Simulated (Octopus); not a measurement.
# SiC (Moissanite 3C) in Octopus: convergence with grid spacing

SiC (Moissanite 3C):

```
Si C
1.0
     0.00000    2.28292    2.28292
     2.28292    0.00000    2.28292
     2.28292    2.28292    0.00000
Si C
1 1
Cartesian
  0.0000 0.0000 0.0000
  3.4244 3.4244 3.4244
```

The cell isn't the ideal one: volume scaled by 1.15.

```yaml
Program: Octopus 16.4
Task: convergence study
Functional: HLE16
Dispersion: TS
Potentials_or_basis: standard (the program's LDA set)
k_mesh: 7 × 7 × 7
Occupations: fixed
Spin: no spin polarisation
```

These are the settings of the first run; the series varies grid spacing, with any setting tied to it.

Hardware: 1 thread of Arm Neoverse V2, with other jobs on the host.

```tsv
grid spacing	energy less the tightest run, at zero smearing (meV/atom)	gap on the mesh (eV)	SCF cycles	CPU time (s)	peak memory (GiB)
0.26904 Å	926.10	2.297	13	6.8	0.09
0.23061 Å	-327.92	2.664	14	11	0.09
0.21524 Å	-330.34	2.682	14	13	0.1
0.17936 Å	-19.52	2.608	13	22	0.14
0.16143 Å	-4.40	2.604	15	33	0.17
0.14037 Å	-6.21	2.610	14	46	0.22
0.12417 Å	1.47	2.606	15	68	0.28
0.11133 Å	0.00	2.608	15	91	0.35
```

Against the tightest run, the gap on the mesh stays within 0.01 eV from 0.17936 Å on. Not settled before the last step: the energy (to 1 meV/atom). The tightest run that finished is the yardstick and may itself not be fully converged.

Caveat, for the tightest run too: this is an older set of potentials, less accurate than current ones; the potentials were made for a functional far from this one; the TS correction of this program wasn't checked against another; an odd mesh through Γ misses points on the zone boundary, where band edges often lie.
